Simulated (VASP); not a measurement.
# BaO: band gap with a hybrid functional, by functional

BaO, Fm-3m (no. 225), 2 atoms in the cell.

| Functional | Gap, path and mesh (eV) | Direct gap, path and mesh (eV) | Gap on the mesh (eV) | Direct gap at Γ (eV) |
|---|---|---|---|---|
| B3LYP | 3.62 | 3.62 | 3.62 | 5.93 |
| SCAN0 | 4.10 | 4.10 | 4.11 | 6.45 |
| r2SCANh | 2.98 | 2.98 | 2.98 | 5.39 |
| B3LYP (VWN5) | 3.62 | 3.62 | 3.62 | 5.92 |
| PBE0-1/3 | 4.59 | 4.59 | 4.59 | 6.86 |
| LDA0 | 3.83 | 3.83 | 3.83 | 6.06 |
| HF with LDA correlation | 10.84 | 10.84 | 10.84 | 13.57 |

Limits: Spin-orbit coupling is left out, and with elements this heavy it changes the gap.

## Input of the first row

INCAR.step1:
```
SYSTEM = BaO
PREC = Accurate
ENCUT = 450
EDIFF = 1E-5
ISMEAR = 0
SIGMA = 0.02
LREAL = .False.
LASPH = .True.
GGA_COMPAT = .False.
ALGO = Normal
NELM = 150
ISIF = 2
LWAVE = .True.
LCHARG = .False.
GGA = PE
NBANDS = 15
KPAR = 4
```

INCAR.step2:
```
SYSTEM = BaO
PREC = Accurate
ENCUT = 450
EDIFF = 1E-6
ISMEAR = 0
SIGMA = 0.02
LREAL = .False.
LASPH = .True.
GGA_COMPAT = .False.
ALGO = Normal
NELM = 150
ISIF = 2
LWAVE = .False.
LCHARG = .False.
ISTART = 1
GGA = B3
LHFCALC = .True.
AEXX = 0.2
AGGAX = 0.72
AGGAC = 0.81
ALDAC = 0.19
NBANDS = 15
PRECFOCK = Fast
HFRCUT = -1
KPAR = 4
```

KPOINTS:
```
k-points
0
Gamma
  6 6 6
```

KPOINTS_OPT:
```
path GXWKGLUWLK,UX
6
line-mode
reciprocal
 0.0000000000  0.0000000000  0.0000000000  G
 0.5000000000  0.0000000000  0.5000000000  X

 0.5000000000  0.0000000000  0.5000000000  X
 0.5000000000  0.2500000000  0.7500000000  W

 0.5000000000  0.2500000000  0.7500000000  W
 0.3750000000  0.3750000000  0.7500000000  K

 0.3750000000  0.3750000000  0.7500000000  K
 0.0000000000  0.0000000000  0.0000000000  G

 0.0000000000  0.0000000000  0.0000000000  G
 0.5000000000  0.5000000000  0.5000000000  L

 0.5000000000  0.5000000000  0.5000000000  L
 0.6250000000  0.2500000000  0.6250000000  U

 0.6250000000  0.2500000000  0.6250000000  U
 0.5000000000  0.2500000000  0.7500000000  W

 0.5000000000  0.2500000000  0.7500000000  W
 0.5000000000  0.5000000000  0.5000000000  L

 0.5000000000  0.5000000000  0.5000000000  L
 0.3750000000  0.3750000000  0.7500000000  K

 0.6250000000  0.2500000000  0.6250000000  U
 0.5000000000  0.0000000000  0.5000000000  X
```

POSCAR:
```
BaO
1.0
    0.0000000000      2.7500000000      2.7500000000
    2.7500000000      0.0000000000      2.7500000000
    2.7500000000      2.7500000000      0.0000000000
Ba O
1 1
Direct
    0.0000000000      0.0000000000      0.0000000000
    0.5000000000      0.5000000000      0.5000000000
```

Commands (each step's output is kept before the next begins):
```
cat potpaw_PBE.64/Ba_sv/POTCAR potpaw_PBE.64/O/POTCAR > POTCAR
cp INCAR.step1 INCAR
mpirun -np 4 vasp_std > vasp.out
cp INCAR.step2 INCAR
mpirun -np 4 vasp_std > vasp.out
```

Changes of the last row against the first:
```
(step 2)
- GGA = B3
- AEXX = 0.2
- AGGAX = 0.72
- AGGAC = 0.81
- ALDAC = 0.19
+ GGA = CA
+ AEXX = 1.0
+ ALDAC = 1.0
+ AGGAC = 0.0
```

VASP 6.6.1 took 528 s on 4 cores (Intel Xeon Platinum 8488C (Sapphire Rapids)), a shared host.
